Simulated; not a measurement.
Crystal: RbCuF3.

```
CELL_PARAMETERS angstrom
4.06999 0.00000 0.00000
0.00000 4.06999 0.00000
0.00000 0.00000 4.06999
ATOMIC_POSITIONS crystal
Rb 0.50000 0.50000 0.50000
Cu 0.00000 0.00000 0.00000
F 0.00000 0.50000 0.00000
F 0.00000 0.00000 0.50000
F 0.50000 0.00000 0.00000
```

The cell comes from a database or a generator and needn't be the stable form of this composition.

- Program: an electronic-structure code
- Task: single point
- Functional: PBE
- Potentials or basis: built-in PAW
- Cutoff: 420 eV (not typed: the program's choice for these potentials)
- k mesh: 7 × 7 × 7
- Occupations: fermi-dirac, width 0.05 eV
- Spin: no spin polarisation

On this cell: pressure 4.2 GPa; largest force zero by symmetry; band gap on the k mesh none (metal or under the smearing width).

The same run follows on a disturbed copy (atoms moved at random, drawn with an rms of 0.05 Å):

```
Rb Cu F
1.0
     4.06999    0.00000    0.00000
     0.00000    4.06999    0.00000
     0.00000    0.00000    4.06999
Rb Cu F
1 1 3
Direct
  0.50262 0.49599 0.49766
  0.99934 0.00676 0.00164
  0.00081 0.49368 0.01206
  0.99965 0.99482 0.50577
  0.49581 0.99312 0.99772
```

Problem. What does the disturbed cell give?

Solution. The energy (extrapolated to zero smearing) moves by +4.0 meV/atom; pressure 4.4 GPa; largest force 0.530 eV/Å; band gap on the k mesh none (metal or under the smearing width).

Forces in eV/Å, atoms in the order of the input:
```
Rb  -0.038  0.026  0.085
Cu  -0.068 -0.512  0.119
F   -0.024  0.347 -0.136
F   -0.010  0.058 -0.119
F    0.140  0.080  0.050
```

Stress tensor (GPa, compression positive):
```
 4.33 -0.01 -0.01
-0.01  4.57  0.05
-0.01  0.05  4.32
```

Caveats: an odd number of electrons without spin polarisation forces a metal; a magnetic or distorted state may lie lower; the run has no spin polarisation; semilocal functionals often make such compounds metallic where correlation or magnetic order opens a gap, which also shifts bond lengths.

Of two timed runs behind this (PBE single point; inputs of 5 atoms), the shorter took 1.4 s of wall time and the longer 18 s, on 2 threads of Arm Neoverse V1. Launch command: `dft run input.yaml --threads 2 --pin off --max-ram 5120MiB --backend cpu --events-out ev --progress --plain --runs-dir out`. The hosts were shared, so the times are rough. The program was a development build.
